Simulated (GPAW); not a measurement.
# Cr3N4 (Pm-3m) in GPAW: a series of runs

The runs below take Cr3N4 through relaxation of cell and atoms, with PBEsol.

Program: GPAW 26.7.0. These are calculated values, not measurements. Logs are shortened: lines on timing, memory, paths and dates and some standing lists are left out, and cuts for length are marked. The log counts tension as positive stress, the text compression.

### 1 The structure

Symmetry: Pm-3m, No. 221, cubic system. Conventional cell: a = 3.963 Å, b = 3.963 Å, c = 3.963 Å, α = 90.00°, β = 90.00°, γ = 90.00°. Cr (site symmetry 4/mmm) has 6 N at 1.98 Å as nearest neighbours. N (site symmetry m-3m) has 6 Cr at 1.98 Å as nearest neighbours. N (site symmetry 4/mmm) has 4 Cr at 1.98 Å as nearest neighbours.

The cell comes from a database or a generator and needn't be the stable form of this composition.

### 2 Relaxation of cell and atoms, PBEsol, collinear spin, ferromagnetic start

The input, run.py:

```python
from ase import Atoms
from ase.filters import FrechetCellFilter
from ase.io import write
from ase.optimize import BFGS
from gpaw import GPAW, PW, setup_paths

setup_paths.insert(0, '.')

atoms = Atoms(['Cr', 'Cr', 'Cr', 'N', 'N', 'N', 'N'],
              cell=[[3.963446, 0.0, 0.0],
                    [0.0, 3.963446, 0.0],
                    [0.0, 0.0, 3.963446]],
              scaled_positions=[[0.5, 0.0, 0.5],
                                [0.5, 0.5, 0.0],
                                [0.0, 0.5, 0.5],
                                [0.5, 0.5, 0.5],
                                [0.5, 0.0, 0.0],
                                [0.0, 0.5, 0.0],
                                [0.0, 0.0, 0.5]],
              pbc=True)
atoms.set_initial_magnetic_moments([3.0, 3.0, 3.0, 0.0, 0.0, 0.0, 0.0])

calc = GPAW(mode=PW(800),
            xc='PBEsol',
            kpts={'size': (5, 5, 5), 'gamma': True},
            occupations={'name': 'fermi-dirac', 'width': 0.05},
            nbands=40,
            convergence={'density': 1e-05, 'forces': 0.0001},
            maxiter=150,
            txt='gpaw.txt')
atoms.calc = calc
opt = BFGS(FrechetCellFilter(atoms), trajectory='relax.traj', logfile='-')
done = opt.run(fmax=0.02, steps=60)
calc.write('gs.gpw')
write('result.traj', atoms)
print('Converged:', done)
print('Cell:', atoms.cell.cellpar().round(4))
print('Volume:', round(atoms.get_volume(), 4))
print(atoms.get_scaled_positions().round(5))
```

Potentials or basis: PAW data sets generated in the run's folder for this functional, pw.

On the command line:

```
gpaw-setup -f PBEsol Cr N
OMP_NUM_THREADS=1 python run.py
```

gpaw.txt:

```text
__  _  _
 | _ |_)|_||  |
 |__||  | ||/\| - 26.7.0

Input parameters:
  mode=PW(ecut=800.0),
  convergence={'density': 1e-05, 'forces': 0.0001},
  kpts=MonkhorstPack(size=(5, 5, 5), gamma=True),
  maxiter=150,
  nbands=40,
  occupations=Occupations(name='fermi-dirac', width=0.05),
  xc=XC(name='PBEsol')

Diagonalizing LCAO Hamiltonian
Converting LCAO to pw mode
   .---------.
  /|         |
 * |         |
 | |         |
 |Cr   N     |
 N .--Cr-----.
 |N    Cr   /
 *----N----*

Atoms  # Å, Bohr magnetons
|   | symbol |        x |        y |        z |    initial magnetic moments |
|---|--------|----------|----------|----------|-----------------------------|
| 0 |     Cr | 1.981723 | 0.000000 | 1.981723 | ( 0.0000,  0.0000,  3.0000) |
| 1 |     Cr | 1.981723 | 1.981723 | 0.000000 | ( 0.0000,  0.0000,  3.0000) |
| 2 |     Cr | 0.000000 | 1.981723 | 1.981723 | ( 0.0000,  0.0000,  3.0000) |
| 3 |      N | 1.981723 | 1.981723 | 1.981723 | ( 0.0000,  0.0000,  0.0000) |
| 4 |      N | 1.981723 | 0.000000 | 0.000000 | ( 0.0000,  0.0000,  0.0000) |
| 5 |      N | 0.000000 | 1.981723 | 0.000000 | ( 0.0000,  0.0000,  0.0000) |
| 6 |      N | 0.000000 | 0.000000 | 1.981723 | ( 0.0000,  0.0000,  0.0000) |

Unit cell  # Å
| periodic |        x |        y |        z |  lengths |    angles |
|----------|----------|----------|----------|----------|-----------|
|      yes | 3.963446 | 0.000000 | 0.000000 | 3.963446 | 90.000000 |
|      yes | 0.000000 | 3.963446 | 0.000000 | 3.963446 | 90.000000 |
|      yes | 0.000000 | 0.000000 | 3.963446 | 3.963446 | 90.000000 |
[... 271 lines left out ...]
Forces  # eV/Ang
|        x |        y |        z |
|----------|----------|----------|
| -0.00000 |  0.00000 |  0.00000 |  # Cr   0
| -0.00000 |  0.00000 |  0.00000 |  # Cr   1
|  0.00000 |  0.00000 | -0.00000 |  # Cr   2
|  0.00000 |  0.00000 |  0.00000 |  # N    3
| -0.00000 | -0.00000 | -0.00000 |  # N    4
| -0.00000 | -0.00000 | -0.00000 |  # N    5
| -0.00000 |  0.00000 | -0.00000 |  # N    6

Interpolating wave functions to new cell
   .---------.
  /|         |
 * |         |
 | |         |
 |Cr   N     |
 N .--Cr-----.
 |N    Cr   /
 *----N----*

Atoms  # Å, Bohr magnetons
|   | symbol |         x |         y |         z |    initial magnetic moments |
|---|--------|-----------|-----------|-----------|-----------------------------|
| 0 |     Cr |  1.980356 |  0.000000 |  1.980356 | ( 0.0000,  0.0000,  1.3391) |
| 1 |     Cr |  1.980356 |  1.980356 |  0.000000 | ( 0.0000,  0.0000,  1.3391) |
| 2 |     Cr |  0.000000 |  1.980356 |  1.980356 | ( 0.0000,  0.0000,  1.3391) |
| 3 |      N |  1.980356 |  1.980356 |  1.980356 | ( 0.0000,  0.0000,  0.0004) |
| 4 |      N |  1.980356 | -0.000000 | -0.000000 | ( 0.0000,  0.0000, -0.1130) |
| 5 |      N | -0.000000 |  1.980356 | -0.000000 | ( 0.0000,  0.0000, -0.1130) |
| 6 |      N | -0.000000 |  0.000000 |  1.980356 | ( 0.0000,  0.0000, -0.1130) |
[... 501 lines left out ...]
|iter:   4| |  -66.219552 | -2.19 | -1.47 |      |  +3.2624|
|iter:   5| |  -66.165112 | -2.84 | -1.59 |      |  +3.1989|
|iter:   6| |  -66.168875 | -3.79 | -2.23 |      |  +3.1058|
|iter:   7| |  -66.174156c| -3.51 | -2.23 |      |  +2.9631|
|iter:   8| |  -66.186573c| -2.79 | -2.25 |      |  +2.2348|
|iter:   9| |  -66.191473c| -3.49 | -2.13 |      |  +2.3090|
|iter:  10| |  -66.198306c| -3.33 | -2.26 |      |  +1.9703|
|iter:  11| |  -66.206491c| -2.99 | -2.20 |      |  +1.4463|
|iter:  12| |  -66.209233c| -3.03 | -2.10 |      |  +0.9478|
|iter:  13| |  -66.210766c| -3.53 | -2.33 |      |  +1.2893|
|iter:  14| |  -66.210671c| -3.52 | -2.81 |      |  +1.0099|
|iter:  15| |  -66.210573c| -4.79 | -3.21 |      |  +0.9712|
|iter:  16| |  -66.210549c| -5.79 | -3.45 |      |  +0.9726|
|iter:  17| |  -66.210513c| -5.99 | -3.98 |      |  +0.9562|
|iter:  18| |  -66.210481c| -6.26 | -4.08 |      |  +0.9460|
|iter:  19| |  -66.210442c| -6.21 | -4.22 |      |  +0.9323|
|iter:  20| |  -66.210407c| -6.42 | -4.40 |      |  +0.9211|
|iter:  21| |  -66.210400c| -7.74c| -4.84 |      |  +0.9197|
|iter:  22| |  -66.210387c| -7.35 | -5.11c|      |  +0.9161|
|iter:  23| |  -66.210390c| -7.86c| -5.51c|      |  +0.9169|
|iter:  24| |  -66.210391c| -8.56c| -5.91c|-27.05c|  +0.9172|

Converged in 24 steps
Energy contributions relative to reference atoms: (reference = -91563.252692)

Energy contributions:
  Kinetic:         -30.174272
  Coulomb:           7.449966
  Zero:              1.373973
  External:          0.000000
  Xc:              -44.836935
  Entropy:          -0.046244
  Spinorbit:         0.000000
  ----------------------------
  Free energy:     -66.233512
  Extrapolated:    -66.210391
[... 69 lines left out ...]
Atoms  # Å, Bohr magnetons
|   | symbol |         x |         y |         z |    initial magnetic moments |
|---|--------|-----------|-----------|-----------|-----------------------------|
| 0 |     Cr |  1.930502 | -0.000000 |  1.930502 | ( 0.0000,  0.0000,  0.3230) |
| 1 |     Cr |  1.930502 |  1.930502 |  0.000000 | ( 0.0000,  0.0000,  0.3230) |
| 2 |     Cr |  0.000000 |  1.930502 |  1.930502 | ( 0.0000,  0.0000,  0.3230) |
| 3 |      N |  1.930502 |  1.930502 |  1.930502 | ( 0.0000,  0.0000,  0.0237) |
| 4 |      N |  1.930502 | -0.000000 | -0.000000 | ( 0.0000,  0.0000, -0.0206) |
| 5 |      N | -0.000000 |  1.930502 | -0.000000 | ( 0.0000,  0.0000, -0.0206) |
| 6 |      N |  0.000000 |  0.000000 |  1.930502 | ( 0.0000,  0.0000, -0.0206) |

Unit cell  # Å
| periodic |         x |         y |        z |  lengths |    angles |
|----------|-----------|-----------|----------|----------|-----------|
|      yes |  3.861005 | -0.000000 | 0.000000 | 3.861005 | 90.000000 |
|      yes | -0.000000 |  3.861005 | 0.000000 | 3.861005 | 90.000000 |
|      yes | -0.000000 |  0.000000 | 3.861005 | 3.861005 | 90.000000 |

Number of symmetries: 48
Symmetry operations  # r_c * U_cc + t_c -> r_c
|    | kind |            matrix            |
|----|------|------------------------------|
|  0 |  E   |  1, 0, 0,  0, 1, 0,  0, 0, 1 |
|  1 |  σ   |  1, 0, 0,  0, 1, 0,  0, 0,-1 |
|  2 |  σ   |  1, 0, 0,  0, 0, 1,  0, 1, 0 |
|  3 |  C4  |  1, 0, 0,  0, 0, 1,  0,-1, 0 |
|  4 |  C4  |  1, 0, 0,  0, 0,-1,  0, 1, 0 |
|  5 |  σ   |  1, 0, 0,  0, 0,-1,  0,-1, 0 |
|  6 |  σ   |  1, 0, 0,  0,-1, 0,  0, 0, 1 |
|  7 |  C2  |  1, 0, 0,  0,-1, 0,  0, 0,-1 |
|  8 |  σ   |  0, 1, 0,  1, 0, 0,  0, 0, 1 |
|  9 |  C2  |  0, 1, 0,  1, 0, 0,  0, 0,-1 |
| 10 |  C3  |  0, 1, 0,  0, 0, 1,  1, 0, 0 |
| 11 |  S6  |  0, 1, 0,  0, 0, 1, -1, 0, 0 |
| 12 |  S6  |  0, 1, 0,  0, 0,-1,  1, 0, 0 |
| 13 |  C3  |  0, 1, 0,  0, 0,-1, -1, 0, 0 |
[... 240 lines left out ...]
|         30 |        14.125 |     0.000 |        14.125 |     0.000 |
|         31 |        20.811 |     0.000 |        20.811 |     0.000 |
|        ... |               |           |               |           |
|         39 |        24.297 |     0.000 |        24.297 |     0.000 |

No gap
No difference between direct/indirect transitions

Stress tensor  # eV/Ang^3
|         x |         y |         z |
|-----------|-----------|-----------|
| -0.084632 |  0.000000 |  0.000000 |
|  0.000000 | -0.084632 |  0.000000 |
|  0.000000 |  0.000000 | -0.084632 |

Forces  # eV/Ang
|        x |        y |        z |
|----------|----------|----------|
|  0.00000 |  0.00000 |  0.00000 |  # Cr   0
|  0.00000 |  0.00000 | -0.00000 |  # Cr   1
| -0.00000 | -0.00000 | -0.00000 |  # Cr   2
| -0.00000 |  0.00000 |  0.00000 |  # N    3
|  0.00000 | -0.00000 |  0.00000 |  # N    4
|  0.00000 |  0.00000 |  0.00000 |  # N    5
| -0.00000 |  0.00000 |  0.00000 |  # N    6
[... 8 lines left out ...]
Atoms  # Å, Bohr magnetons
|   | symbol |         x |         y |         z |    initial magnetic moments |
|---|--------|-----------|-----------|-----------|-----------------------------|
| 0 |     Cr |  1.954937 |  0.000000 |  1.954937 | ( 0.0000,  0.0000,  0.0000) |
| 1 |     Cr |  1.954937 |  1.954937 |  0.000000 | ( 0.0000,  0.0000,  0.0000) |
| 2 |     Cr |  0.000000 |  1.954937 |  1.954937 | ( 0.0000,  0.0000,  0.0000) |
| 3 |      N |  1.954937 |  1.954937 |  1.954937 | ( 0.0000,  0.0000,  0.0000) |
| 4 |      N |  1.954937 | -0.000000 | -0.000000 | ( 0.0000,  0.0000,  0.0000) |
| 5 |      N | -0.000000 |  1.954937 |  0.000000 | ( 0.0000,  0.0000,  0.0000) |
| 6 |      N |  0.000000 |  0.000000 |  1.954937 | ( 0.0000,  0.0000,  0.0000) |

Unit cell  # Å
| periodic |        x |         y |         z |  lengths |    angles |
|----------|----------|-----------|-----------|----------|-----------|
|      yes | 3.909875 | -0.000000 | -0.000000 | 3.909875 | 90.000000 |
|      yes | 0.000000 |  3.909875 |  0.000000 | 3.909875 | 90.000000 |
|      yes | 0.000000 |  0.000000 |  3.909875 | 3.909875 | 90.000000 |

Number of symmetries: 48
Symmetry operations  # r_c * U_cc + t_c -> r_c
|    | kind |            matrix            |
|----|------|------------------------------|
|  0 |  E   |  1, 0, 0,  0, 1, 0,  0, 0, 1 |
|  1 |  σ   |  1, 0, 0,  0, 1, 0,  0, 0,-1 |
|  2 |  σ   |  1, 0, 0,  0, 0, 1,  0, 1, 0 |
|  3 |  C4  |  1, 0, 0,  0, 0, 1,  0,-1, 0 |
|  4 |  C4  |  1, 0, 0,  0, 0,-1,  0, 1, 0 |
|  5 |  σ   |  1, 0, 0,  0, 0,-1,  0,-1, 0 |
|  6 |  σ   |  1, 0, 0,  0,-1, 0,  0, 0, 1 |
|  7 |  C2  |  1, 0, 0,  0,-1, 0,  0, 0,-1 |
|  8 |  σ   |  0, 1, 0,  1, 0, 0,  0, 0, 1 |
|  9 |  C2  |  0, 1, 0,  1, 0, 0,  0, 0,-1 |
| 10 |  C3  |  0, 1, 0,  0, 0, 1,  1, 0, 0 |
| 11 |  S6  |  0, 1, 0,  0, 0, 1, -1, 0, 0 |
| 12 |  S6  |  0, 1, 0,  0, 0,-1,  1, 0, 0 |
| 13 |  C3  |  0, 1, 0,  0, 0,-1, -1, 0, 0 |
[... 233 lines left out ...]
|         30 |        13.267 |     0.000 |        13.268 |     0.000 |
|         31 |        19.785 |     0.000 |        19.785 |     0.000 |
|        ... |               |           |               |           |
|         39 |        23.127 |     0.000 |        23.127 |     0.000 |

No gap
No difference between direct/indirect transitions

Stress tensor  # eV/Ang^3
|         x |         y |        z |
|-----------|-----------|----------|
|  0.003761 | -0.000000 | 0.000000 |
| -0.000000 |  0.003761 | 0.000000 |
|  0.000000 |  0.000000 | 0.003761 |

Forces  # eV/Ang
|        x |        y |        z |
|----------|----------|----------|
| -0.00000 |  0.00000 |  0.00000 |  # Cr   0
| -0.00000 | -0.00000 |  0.00000 |  # Cr   1
| -0.00000 |  0.00000 |  0.00000 |  # Cr   2
|  0.00000 |  0.00000 | -0.00000 |  # N    3
|  0.00000 | -0.00000 |  0.00000 |  # N    4
|  0.00000 | -0.00000 |  0.00000 |  # N    5
|  0.00000 |  0.00000 |  0.00000 |  # N    6
[... 274 lines left out ...]
|         30 |        13.305 |     0.000 |        13.305 |     0.000 |
|         31 |        19.831 |     0.000 |        19.831 |     0.000 |
|        ... |               |           |               |           |
|         39 |        23.178 |     0.000 |        23.178 |     0.000 |

No gap
No difference between direct/indirect transitions

Stress tensor  # eV/Ang^3
|        x |         y |         z |
|----------|-----------|-----------|
| 0.000092 |  0.000000 |  0.000000 |
| 0.000000 |  0.000092 | -0.000000 |
| 0.000000 | -0.000000 |  0.000092 |

Forces  # eV/Ang
|        x |       y |        z |
|----------|---------|----------|
|  0.00000 | 0.00000 |  0.00000 |  # Cr   0
|  0.00000 | 0.00000 |  0.00000 |  # Cr   1
| -0.00000 | 0.00000 | -0.00000 |  # Cr   2
|  0.00000 | 0.00000 |  0.00000 |  # N    3
|  0.00000 | 0.00000 |  0.00000 |  # N    4
| -0.00000 | 0.00000 |  0.00000 |  # N    5
|  0.00000 | 0.00000 |  0.00000 |  # N    6

# Writing to gs.gpw (mode='')
```

Wall time 3.6 min (1 thread of AMD EPYC 9R45 (Zen 5), shared host); peak memory 0.29 GiB.

What came out:

| Property | Result |
| --- | --- |
| Free energy | -66.2393 eV |
| Relaxed volume | 8.52 Å³/atom |
| Relaxed cell | a = 3.908 Å, b = 3.908 Å, c = 3.908 Å, α = 90.00°, β = 90.00°, γ = 90.00° |
| Space group after relaxing (to 0.05 Å) | Pm-3m (No. 221) |
| Energy gained by relaxing | 9.4 meV/atom |
| Ionic steps | 6 |
| Pressure after relaxing | 0.0 GPa |
| Band gap on the k mesh | none (metal or under the smearing width) |
| Net moment | 0.00 μB per cell |

Step by step:
```csv
step,energy change (eV),largest force (eV/Å),pressure (GPa),volume (Å³)
1,0.0000,0.0000,-6.09,62.26
2,-0.0042,0.0000,-5.68,62.13
3,-0.0612,0.0000,-3.71,60.42
4,0.0344,0.0000,13.56,57.56
5,-0.0657,0.0000,-0.60,59.77
6,-0.0660,0.0000,-0.01,59.67
```

Final structure:
```
CELL_PARAMETERS angstrom
3.90771 0.00000 0.00000
0.00000 3.90771 0.00000
0.00000 0.00000 3.90771
ATOMIC_POSITIONS crystal
Cr 0.50000 0.00000 0.50000
Cr 0.50000 0.50000 0.00000
Cr 0.00000 0.50000 0.50000
N 0.50000 0.50000 0.50000
N 0.50000 0.00000 0.00000
N 0.00000 0.50000 0.00000
N 0.00000 0.00000 0.50000
```

Caveat: each step starts from the last one's moments, so a moment once lost doesn't come back; the starting moments collapsed, and a magnetic state may lie lower; the real-space grid changes only in steps as the cell moves. With open d or f shells a metallic result of PBEsol can be an artefact of self-interaction; +U or a hybrid may open a gap.

### 3 Relaxation of cell and atoms, PBEsol, collinear spin, ferromagnetic start, target pressure 2 GPa, at which the enthalpy is minimised

run.py, as its differences from that of step 2:

```diff
@@ -4,2 +4,3 @@
 from ase.optimize import BFGS
+from ase.units import GPa
 from gpaw import GPAW, PW, setup_paths
@@ -31,3 +32,3 @@
 atoms.calc = calc
-opt = BFGS(FrechetCellFilter(atoms), trajectory='relax.traj', logfile='-')
+opt = BFGS(FrechetCellFilter(atoms, scalar_pressure=2 * GPa), trajectory='relax.traj', logfile='-')
 done = opt.run(fmax=0.02, steps=60)
```

Potentials or basis: PAW data sets generated in the run's folder for this functional, pw.

On the command line:

```
gpaw-setup -f PBEsol Cr N
OMP_NUM_THREADS=1 python run.py
```

It took 4.7 min on 1 thread of AMD EPYC 9R45 (Zen 5), shared host; peak memory 0.29 GiB.

The run converged. Its results:

```
Free energy                                            : -66.2344 eV
Relaxed volume                                         : 8.48 Å³/atom
Relaxed cell                                           : a = 3.900 Å, b = 3.900 Å, c = 3.900 Å, α = 90.00°, β = 90.00°, γ = 90.00°
Space group after relaxing (to 0.05 Å)                 : Pm-3m (No. 221)
Energy change on relaxing (the enthalpy is what falls) : -8.8 meV/atom
Ionic steps                                            : 5
Pressure after relaxing                                : 2.0 GPa
Band gap on the k mesh                                 : none (metal or under the smearing width)
Net moment                                             : 0.00 μB per cell
```

The path:
| step | energy change (eV) | largest force (eV/Å) | pressure (GPa) | volume (Å³) |
| --- | --- | --- | --- | --- |
| 1 | 0.0000 | 0.0000 | -6.09 | 62.26 |
| 2 | -0.0052 | 0.0000 | -5.57 | 62.09 |
| 3 | -0.0658 | 0.0000 | -0.56 | 59.76 |
| 4 | -0.0406 | 0.0000 | 6.08 | 58.67 |
| 5 | -0.0613 | 0.0000 | 1.96 | 59.33 |

Final structure:
```
Cr N
1.0
     3.90035    0.00000    0.00000
     0.00000    3.90035    0.00000
     0.00000    0.00000    3.90035
Cr N
3 4
Direct
  0.50000 0.00000 0.50000
  0.50000 0.50000 0.00000
  0.00000 0.50000 0.50000
  0.50000 0.50000 0.50000
  0.50000 0.00000 0.00000
  0.00000 0.50000 0.00000
  0.00000 0.00000 0.50000
```

Levels at points of the mesh, in eV from the Fermi level:
Spin up:
```
           k point  band 17  band 18  band 19  band 20  band 21  band 22
(0.00, 0.00, 0.00)    -0.75    -0.75    -0.75    -0.71    -0.71    -0.31
```
Spin down:
| k point | band 16 | band 17 | band 18 | band 19 | band 20 | band 21 | band 22 | band 23 |
| --- | --- | --- | --- | --- | --- | --- | --- | --- |
| (0.00, 0.00, 0.00) | -2.31 | -0.75 | -0.75 | -0.75 | -0.71 | -0.71 | -0.31 | -0.31 |

Caveat: each step starts from the last one's moments, so a moment once lost doesn't come back; the starting moments collapsed, and a magnetic state may lie lower; the real-space grid changes only in steps as the cell moves. With open d or f shells a metallic result of PBEsol can be an artefact of self-interaction; +U or a hybrid may open a gap.
